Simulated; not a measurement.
# Mg3Ti: convergence with k mesh

Input of the first run (k mesh 3 × 3 × 3); the others differ in this setting and in those tied to it:

input.yaml

```yaml
crystal:
  lattice:
    - [-1.534823, 5.091084, 2.71122]
    - [1.534823, -5.091084, 2.71122]
    - [1.534823, 5.091084, -2.71122]
  atoms:
    - { symbol: Ti, position: [0.333327, 0.333327, 0.0] }
    - { symbol: Mg, position: [0.250751, 0.0003805, 0.2503705] }
    - { symbol: Mg, position: [0.75001, 0.0003805, 0.7496295] }
    - { symbol: Mg, position: [0.832579, 0.332579, 0.5] }
hamiltonian:
  xc: pbe
  pseudopotentials: { kind: paw }
kpoints:
  mp_grid: { grid: [3, 3, 3] }
scf:
  occupations: { method: cold, width: 0.05 }
output:
  forces: true
  stress: true
  eigenvalues: true
```

Potentials or basis: built-in PAW.

Launch:

```console
$ dft run input.yaml --threads 2 --pin off --max-ram 5632MiB --backend cpu --events-out ev --progress --plain --runs-dir out
```

The cell comes from a database or a generator and needn't be the stable form of this composition.

Hardware: 2 threads of AMD EPYC 9R45 96-Core Processor (Zen 5) (shared host).

Problem. The values tried are 3 × 3 × 3, 4 × 4 × 4, 5 × 5 × 5, 6 × 6 × 6, 7 × 7 × 7, 9 × 9 × 9, 11 × 11 × 11, 14 × 14 × 14, 16 × 16 × 16, loosest first. From which on does the energy stay within 1 meV/atom of the tightest run that finished?

Solution. From 7 × 7 × 7 on.

```csv
k mesh,"energy less the tightest run, at zero smearing (meV/atom)",pressure (GPa),largest force (eV/Å),SCF cycles,CPU time (s),peak memory (GiB)
3 × 3 × 3,34.20,-0.73,0.130,8,0.75,0.39
4 × 4 × 4,-17.18,-0.66,0.104,8,1.3,0.41
5 × 5 × 5,4.34,-0.58,0.088,7,1.7,0.45
6 × 6 × 6,4.97,-0.61,0.108,8,2.9,0.47
7 × 7 × 7,-0.82,-0.65,0.102,7,3.7,0.5
9 × 9 × 9,0.89,-0.65,0.103,7,6.3,0.59
11 × 11 × 11,0.20,-0.64,0.097,7,11,0.73
14 × 14 × 14,0.48,-0.64,0.100,7,21,1
16 × 16 × 16,0.00,-0.64,0.096,7,30,1.3
```

Against the tightest run, the pressure stays within 0.1 GPa from 3 × 3 × 3 on; the largest force stays within 0.005 eV/Å from 11 × 11 × 11 on. Meshes of other sizes hit other points, so gaps and Fermi surfaces needn't settle smoothly. The tightest run that finished is the yardstick and may itself not be fully converged.
